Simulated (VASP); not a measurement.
# CsH (Pm-3m) in VASP: further runs

Runs on CsH. Level: PBE. Tasks: single point.

Everything below comes from runs of VASP 6.6.1. Logs are shortened: lines on timing, memory, paths and dates and some standing lists are left out, and cuts for length are marked.

### 1 The crystal as given

It takes space group Pm-3m (No. 221, cubic). Conventional cell: a = 3.818 Å, b = 3.818 Å, c = 3.818 Å, α = 90.00°, β = 90.00°, γ = 90.00°. Cs (site symmetry m-3m) has 8 H at 3.31 Å as nearest neighbours. H (site symmetry m-3m) is surrounded by 8 Cs at 3.31 Å.

The cell comes from a database or a generator and needn't be the stable form of this composition.

### 2 Single point, PBE

INCAR reads:

```
ADDGRID = F ; ALGO = Normal
EDIFF = 1E-6 ; ENCUT = 300
GGA = PE ; ISIF = 2
ISMEAR = 0 ; LASPH = T
LCHARG = F ; LREAL = F
LWAVE = F ; NBANDS = 12
NELM = 100 ; PREC = Accurate
SIGMA = 0.05
```

KPOINTS reads:

```
k-points
0
Gamma
  2 2 2
```

POSCAR reads:

```
CsH
1.0
    3.8184085400      0.0000000000      0.0000000000
    0.0000000000      3.8184085400      0.0000000000
    0.0000000000      0.0000000000      3.8184085400
Cs H
1 1
Direct
    0.0000000000      0.0000000000      0.0000000000
    0.5000000000      0.5000000000      0.5000000000
```

Potentials or basis: VASP PAW PBE potentials, release 64 (Cs_sv, H).

The run is started by

```console
$ cat potpaw_PBE.64/Cs_sv/POTCAR potpaw_PBE.64/H/POTCAR > POTCAR
$ mpirun -np 1 vasp_std > vasp.out
```

OUTCAR:

```text
EDIFF = 1E-6
   ENCUT = 300
   GGA = PE
   ISIF = 2
   ISMEAR = 0
   LASPH = T
   LREAL = F
   NELM = 100
   PREC = Accurate

 Found      4 irreducible k-points:

 Following reciprocal coordinates:
            Coordinates               Weight
  0.000000  0.000000  0.000000      1.000000
  0.500000  0.000000  0.000000      3.000000
  0.500000  0.500000  0.000000      3.000000
  0.500000  0.500000  0.500000      1.000000
   k-points           NKPTS =      4   k-points in BZ     NKDIM =      4   number of bands    NBANDS=     12
   number of dos      NEDOS =    301   number of ions     NIONS =      2
   total plane-waves  NPLWV =  13824
   dimension x,y,z NGX =    24 NGY =   24 NGZ =   24
   dimension x,y,z NGXF=    48 NGYF=   48 NGZF=   48
   ions per type =               1   1
   NGX,Y,Z   is equivalent  to a cutoff of  10.45, 10.45, 10.45 a.u.
   NGXF,Y,Z  is equivalent  to a cutoff of  20.90, 20.90, 20.90 a.u.
 SYSTEM =  unknown system
   PREC   = accura    normal or accurate (medium, high low for compatibility)
   ISTART =      0    job   : 0-new  1-cont  2-samecut
   ICHARG =      2    charge: 1-file 2-atom 10-const
   ISPIN  =      1    spin polarized calculation?
   LNONCOLLINEAR =      F non collinear calculations
   LSORBIT =      F    spin-orbit coupling
   LASPH  =      T    aspherical Exc in radial PAW
   ENCUT  =  300.0 eV  22.05 Ry    4.70 a.u.   5.39  5.39  5.39*2*pi/ulx,y,z
   NELM   =    100;   NELMIN=  2; NELMDL= -5     # of ELM steps
   EDIFF  = 0.1E-05   stopping-criterion for ELM
   LREAL  =      F    real-space projection
   EDIFFG = 0.1E-04   stopping-criterion for IOM
   NSW    =      0    number of steps for IOM
   IBRION =     -1    ionic relax: 0-MD 1-quasi-New 2-CG
   NFREE  =      0    steps in history (QN), initial steepest desc. (CG)
   ISIF   =      2    stress and relaxation
   ISYM   =      2    0-nonsym 1-usesym 2-fastsym
   POTIM  = 0.5000    time-step for ionic-motion
   TEBEG  =    0.0;   TEEND  =   0.0 temperature during run
   PSTRESS=    0.0 pullay stress
   NELECT =      10.0000    total number of electrons
   NUPDOWN=      -1.0000    fix difference up-down
   EMIN   =  10.00;   EMAX   =-10.00  energy-range for DOS
   EFERMI =   0.00;   METHOD = LEGACY
   ISMEAR =     0;   SIGMA  =   0.05  broadening in eV -4-tet -1-fermi 0-gaus
   EFERMI_NEDOS =   21; number of points for ismear=-14 and -15
   IALGO  =     38    algorithm
   IMIX   =      4    mixing-type and parameters
     AMIX     =   0.40;   BMIX     =  1.00
     AMIX_MAG =   1.60;   BMIX_MAG =  1.00
  volume/ion in A,a.u.               =      27.84       187.85
  Fermi-wavevector in a.u.,A,eV,Ry     =   0.923689  1.745519 11.608509  0.853201
  Thomas-Fermi vector in A             =   2.049353
   LORBIT       =      0    0 simple, 1 ext, 2 COOP (PROOUT), +10 PAW based schemes
   GGA     = PE    functional components
   LHFCALC =     F    Hartree Fock is set to
   AEXX    =    0.0000 exact exchange contribution
   IVDW    =     0    specifies the selected vdW correction
   LEPSILON=     F    determine dielectric tensor
   LRPA    =     F    only Hartree local field effects (RPA)
 non-spin polarized calculation
 Gauss-broadening in eV      SIGMA  =   0.05
  energy-cutoff  :      300.00
  volume of cell :       55.67
 maximum number of plane-waves:       691
 NGX is ok and might be reduce to    24
   NGX = 11   NGY = 11   NGZ = 11

 number of electron      10.0000000 magnetization

 number of electron       9.9999991 magnetization

 Free energy of the ion-electron system (eV)
  ---------------------------------------------------
  ext. energy  EPLUGINS =         0.00000000
  ---------------------------------------------------
  free energy    TOTEN  =        -4.23941077 eV

  energy without entropy =       -4.23941077  energy(sigma->0) =       -4.23941077

 E-fermi :   1.0958     XC(G=0):  -7.9074

 val. band max:        0.8180726525   @ k =   0.5000   0.5000   0.5000
 cond. band min:       3.3832261604   @ k =   0.5000   0.0000   0.0000
 fundamental gap:      2.5651535078
 Fermi energy:         1.0958475851

 k-point     1 :       0.0000    0.0000    0.0000
  band No.  band energies     occupation
      1     -21.0919      2.00000
      2      -7.1844      2.00000
      3      -7.1844      2.00000
      4      -7.1844      2.00000
      5      -1.1933      2.00000
      6       4.0836      0.00000
      7       4.0836      0.00000
      8       7.9578      0.00000
      9      10.1060      0.00000
     10      10.1060      0.00000
     11      10.1060      0.00000
     12      11.1533      0.00000

 k-point     2 :       0.5000    0.0000    0.0000
  band No.  band energies     occupation
      1     -20.9362      2.00000
      2      -8.6869      2.00000
      3      -7.0303      2.00000
      4      -7.0303      2.00000
      5       0.5515      2.00000
      6       3.3832      0.00000
      7       4.8626      0.00000
      8       6.8094      0.00000
      9       6.8094      0.00000
     10      10.4192      0.00000
     11      10.5369      0.00000
     12      11.3016      0.00000

 k-point     3 :       0.5000    0.5000    0.0000
  band No.  band energies     occupation
      1     -20.7886      2.00000
      2      -8.3780      2.00000
      3      -8.3780      2.00000
      4      -6.8907      2.00000
      5      -0.4561      2.00000
      6       5.1567      0.00000
      7       7.0777      0.00000
      8       7.5851      0.00000
      9       7.5851      0.00000
     10       7.7264      0.00000
     11       7.7264      0.00000
     12      12.1419      0.00000

 k-point     4 :       0.5000    0.5000    0.5000
  band No.  band energies     occupation
      1     -20.6467      2.00000
      2      -8.1530      2.00000
      3      -8.1530      2.00000
      4      -8.1530      2.00000
      5       0.8181      2.00000
      6       3.4579      0.00000
      7       3.4579      0.00000
      8       3.4579      0.00000
      9      12.4127      0.00000
     10      12.4345      0.00000
     11      12.4349      0.00000
     12      12.4349      0.00000

------------------------ aborting loop because EDIFF is reached ----------------------------------------

  FORCE on cell =-STRESS in cart. coord.  units (eV):
  Direction    XX          YY          ZZ          XY          YZ          ZX
  --------------------------------------------------------------------------------------
  -------------------------------------------------------------------------------------
  Total        0.5971294      0.5971294      0.5971294      0.0000000     -0.0000000     -0.0000000
  in kB       17.1842991     17.1842991     17.1842991      0.0000000     -0.0000000     -0.0000000
  external PRESSURE =      17.1842991 kB  Pullay stress =       0.0000000 kB

 VOLUME and BASIS-vectors are now :
 -----------------------------------------------------------------------------
  energy-cutoff  :      300.00
  volume of cell :       55.67
      direct lattice vectors                 reciprocal lattice vectors
     3.818408540  0.000000000  0.000000000     0.261889211  0.000000000  0.000000000
     0.000000000  3.818408540  0.000000000     0.000000000  0.261889211  0.000000000
     0.000000000  0.000000000  3.818408540     0.000000000  0.000000000  0.261889211

 POSITION                                       TOTAL-FORCE (eV/Angst)
 -----------------------------------------------------------------------------------
      0.00000      0.00000      0.00000         0.000000      0.000000      0.000000
      1.90920      1.90920      1.90920         0.000000      0.000000      0.000000
 -----------------------------------------------------------------------------------
    total drift:                                0.000000      0.000000      0.000000

  FREE ENERGIE OF THE ION-ELECTRON SYSTEM (eV)
  ---------------------------------------------------
  free  energy   TOTEN  =        -4.2394107674 eV

  energy  without entropy=       -4.2394107674  energy(sigma->0) =       -4.23941077
```

Wall time 2.2 s (1 thread of Intel Xeon Platinum 8488C (Sapphire Rapids), shared host); peak memory 0.13 GiB.

These settings aren't checked as converged: the numbers below hold their error.

Results:

```
Free energy            : -4.2394 eV
Pressure               : 1.7 GPa
Band gap on the k mesh : 2.57 eV, indirect (least direct gap 2.64 eV)
```

Caveat: the k mesh is coarse (spacing up to 0.82 Å⁻¹), so the values aren't converged; the cutoff is under 1.25 times the usual one of these potentials, so pressure, stress and relaxed cells hold a basis-set (Pulay) error; spin-orbit coupling is left out, which moves the levels of the heavy elements.

### 3 Single point, PBE

INCAR: that of step 2 with these lines changed.

```diff
@@ -1,3 +1,3 @@
 ADDGRID = F ; ALGO = Normal
-EDIFF = 1E-6 ; ENCUT = 300
+EDIFF = 1E-6 ; ENCUT = 350
 GGA = PE ; ISIF = 2
```

KPOINTS is that of step 2.

POSCAR is that of step 2.

Potentials or basis: VASP PAW PBE potentials, release 64 (Cs_sv, H).

The run is started by

```console
$ cat potpaw_PBE.64/Cs_sv/POTCAR potpaw_PBE.64/H/POTCAR > POTCAR
$ mpirun -np 1 vasp_std > vasp.out
```

OUTCAR:

```text
EDIFF = 1E-6
   ENCUT = 350
   GGA = PE
   ISIF = 2
   ISMEAR = 0
   LASPH = T
   LREAL = F
   NELM = 100
   PREC = Accurate

 Found      4 irreducible k-points:

 Following reciprocal coordinates:
            Coordinates               Weight
  0.000000  0.000000  0.000000      1.000000
  0.500000  0.000000  0.000000      3.000000
  0.500000  0.500000  0.000000      3.000000
  0.500000  0.500000  0.500000      1.000000
[... 136 lines left out ...]

------------------------ aborting loop because EDIFF is reached ----------------------------------------

  FORCE on cell =-STRESS in cart. coord.  units (eV):
  Direction    XX          YY          ZZ          XY          YZ          ZX
  --------------------------------------------------------------------------------------
  -------------------------------------------------------------------------------------
  Total        0.6563015      0.6563015      0.6563015     -0.0000000     -0.0000000      0.0000000
  in kB       18.8871650     18.8871650     18.8871650     -0.0000000     -0.0000000      0.0000000
  external PRESSURE =      18.8871650 kB  Pullay stress =       0.0000000 kB

 VOLUME and BASIS-vectors are now :
 -----------------------------------------------------------------------------
  energy-cutoff  :      350.00
  volume of cell :       55.67
      direct lattice vectors                 reciprocal lattice vectors
     3.818408540  0.000000000  0.000000000     0.261889211  0.000000000  0.000000000
     0.000000000  3.818408540  0.000000000     0.000000000  0.261889211  0.000000000
     0.000000000  0.000000000  3.818408540     0.000000000  0.000000000  0.261889211

 POSITION                                       TOTAL-FORCE (eV/Angst)
 -----------------------------------------------------------------------------------
      0.00000      0.00000      0.00000         0.000000      0.000000      0.000000
      1.90920      1.90920      1.90920         0.000000      0.000000      0.000000
 -----------------------------------------------------------------------------------
    total drift:                                0.000000      0.000000      0.000000

  FREE ENERGIE OF THE ION-ELECTRON SYSTEM (eV)
  ---------------------------------------------------
  free  energy   TOTEN  =        -4.2422605026 eV

  energy  without entropy=       -4.2422605026  energy(sigma->0) =       -4.24226050
```

OSZICAR:

```text
N       E                     dE             d eps       ncg     rms          rms(c)
DAV:   1     0.380881560771E+02    0.38088E+02   -0.34286E+03    96   0.518E+02
DAV:   2    -0.243907882049E+01   -0.40527E+02   -0.36780E+02   124   0.101E+02
DAV:   3    -0.499364117390E+01   -0.25546E+01   -0.25506E+01   120   0.275E+01
DAV:   4    -0.500905751835E+01   -0.15416E-01   -0.15415E-01   112   0.254E+00
DAV:   5    -0.500909744573E+01   -0.39927E-04   -0.39927E-04   124   0.136E-01    0.352E+00
DAV:   6    -0.438436208468E+01    0.62474E+00   -0.66054E-01   104   0.259E+00    0.152E+00
DAV:   7    -0.423119995205E+01    0.15316E+00   -0.71312E-01   100   0.266E+00    0.579E-01
DAV:   8    -0.424633989081E+01   -0.15140E-01   -0.49773E-02   100   0.930E-01    0.303E-01
DAV:   9    -0.424217369581E+01    0.41662E-02   -0.14880E-02   108   0.374E-01    0.194E-02
DAV:  10    -0.424225541286E+01   -0.81717E-04   -0.66291E-04   104   0.113E-01    0.152E-02
DAV:  11    -0.424226005767E+01   -0.46448E-05   -0.77998E-06   120   0.135E-02    0.531E-03
DAV:  12    -0.424226050256E+01   -0.44489E-06   -0.11690E-06   112   0.628E-03
   1 F= -.42422605E+01 E0= -.42422605E+01  d E =-.141115E-15
```

stdout:

```text
POSCAR found type information on POSCAR CsH
 POSCAR found :  2 types and       2 ions
 scaLAPACK will be used
 LDA part: xc-table for (Slater+PW92), standard interpolation
 POSCAR, INCAR and KPOINTS ok, starting setup
 FFT: planning ... GRIDC
 FFT: planning ... GRID_SOFT
 FFT: planning ... GRID
 WAVECAR not read
 entering main loop
```

It took 2.2 s on 1 thread of Intel Xeon Platinum 8488C (Sapphire Rapids), shared host; peak memory 0.13 GiB.

The run converged, but some of its settings lie outside the range that counts as converged, so its numbers aren't taken as properties of the crystal.

What came out:

```yaml
Free_energy: -4.2423 eV
Pressure: 1.9 GPa
Band_gap_on_the_k_mesh: 2.57 eV, indirect (least direct gap 2.64 eV)
```

Caveat: the k mesh is coarse (spacing up to 0.82 Å⁻¹), so the values aren't converged; spin-orbit coupling is left out, which moves the levels of the heavy elements.

### 4 The reference run

An earlier run on the cell as given: functional PBE; potentials or basis VASP PAW PBE potentials, release 64 (Cs_sv, H); cutoff 520 eV; k mesh 7 × 7 × 7; occupations fermi-dirac, width 0.05 eV; no spin polarisation.

- Pressure: 0.4 GPa
- Band gap on the k mesh: 3.05 eV, indirect (least direct gap 3.17 eV)
